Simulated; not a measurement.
# Pressure series of LuCuS₂ (P3m1)

```
CELL_PARAMETERS angstrom
3.79906 0.00000 0.00000
-1.89953 3.29008 0.00000
0.00000 0.00000 5.98922
ATOMIC_POSITIONS crystal
Lu 0.33333 0.66667 0.00530
Cu 0.66667 0.33333 0.39246
S 0.66667 0.33333 0.77081
S 0.00000 0.00000 0.27443
```

This is the zero-pressure cell under PBEsol. Cell and atoms are relaxed by PAW (default files of the program, cutoff 420 eV, stress met within about 0.05 GPa) at each pressure, in this structure whether or not another phase would take over; P is the pressure reached, less that of this cell. Levels come from PBEsol, all-electron LAPW, scalar-relativistic; k mesh 6×6×4, fixed occupations, basis error target 0.5 meV/atom. Conduction levels are in eV over the valence top (at Γ), at fixed fractional wave vectors. Zone-centre phonons come from finite displacements by PAW, without the LO-TO term.

```tsv
P (GPa)	V/V₀	c/a	L (oblique)	M ⊥ z	Γ	A ∥ z	E TO (cm⁻¹)	A1 TO (cm⁻¹)
-2.00	1.0243	1.5759	1.250	1.414	1.727	1.868	83.1	335.6
0.00	1.0000	1.5765	1.186	1.381	1.799	1.886	88.2	349.4
2.00	?	?	?	?	?	?	?	?
4.00	0.9604	1.5766	1.078	1.326	1.902	1.915	96.6	374.3
7.00	0.9354	1.5773	1.000	1.285	1.949	1.930	102.0	391.0
10.00	0.9135	1.5779	0.927	1.246	1.973	1.942	106.8	406.6
14.99	0.8820	1.5789	0.814	1.185	1.973	1.955	113.9	430.4
```

Task: Fit the third-order Birch-Murnaghan equation to the rows shown.

Result: With f = [(V₀/V)^(2/3) − 1]/2, the normalised pressure F = P/[3f(1 + 2f)^(5/2)] is 87.6 GPa at f = -0.0079, 91.4 GPa at f = 0.0136, 91.7 GPa at f = 0.0228, 92.2 GPa at f = 0.0311, 92.9 GPa at f = 0.0436. The line F = B₀[1 + (3/2)(B′ − 4)f] gives B₀ = 89.1 GPa and B′ = 4.8.

Task: What are the volume deformation potentials and pressure coefficients of these levels at zero pressure?

Result: 

| level | dE/dlnV (eV) | dE/dP = −(dE/dlnV)/B₀ (meV/GPa) | mean slope up to 4.0 GPa (meV/GPa) |
| --- | --- | --- | --- |
| L (oblique) | 2.65 | -29.7 | -27.1 |
| M ⊥ z | 1.34 | -15.1 | -13.9 |
| Γ | -2.87 | 32.2 | 25.7 |
| A ∥ z | -0.75 | 8.4 | 7.3 |

dE/dlnV is the slope of a cubic fit in ln V at V₀. The last column is read from two rows and shows how the slope bends with pressure.

Task: What mode Grüneisen parameters follow?

Result: γ = −d ln ω/d ln V at V₀ from a quadratic fit in ln V: E 2.36, A1 1.70.

Task: Fill the row at 2.00 GPa.

Result: The fits give V/V₀ = 0.9789 and L (oblique) = 1.130 eV. Computed: V/V₀ = 0.9793, c/a = 1.5763, L (oblique) = 1.132, M ⊥ z = 1.354, Γ = 1.856, A ∥ z = 1.903, E TO (cm⁻¹) = 92.5, A1 TO (cm⁻¹) = 362.3.

Keep in mind: the structure is a database entry and needn't be the stable phase; no other phase was computed; many crystals of this kind change structure within this range, and rows or crossings beyond such a change describe a metastable lattice; no spin-orbit coupling on heavy atoms; the frozen-core PAW files of the relaxations were fitted under PBE, their cores solved anew for this functional; semilocal gaps are low, and the spacing of valleys can be off by tenths of an eV; levels are read at fixed fractional k, so an edge that moves off these points is missed.

Timing: 21 timed runs behind this needed 36 s to 2.8 min of wall time each (median 81 s), on one thread of Arm Neoverse V2. For example: PBEsol relaxation (7 runs, 4 atoms), 36 s to 2.8 min each; PBEsol phonon run (7 runs), 72 to 92 s each. Launch command: `dft run input.yaml --threads 1 --pin off --max-ram 3072MiB --backend cpu --events-out ev --progress --plain --runs-dir out`. This isn't a like-for-like benchmark. The hosts were shared, so the times are rough. The program was a development build.
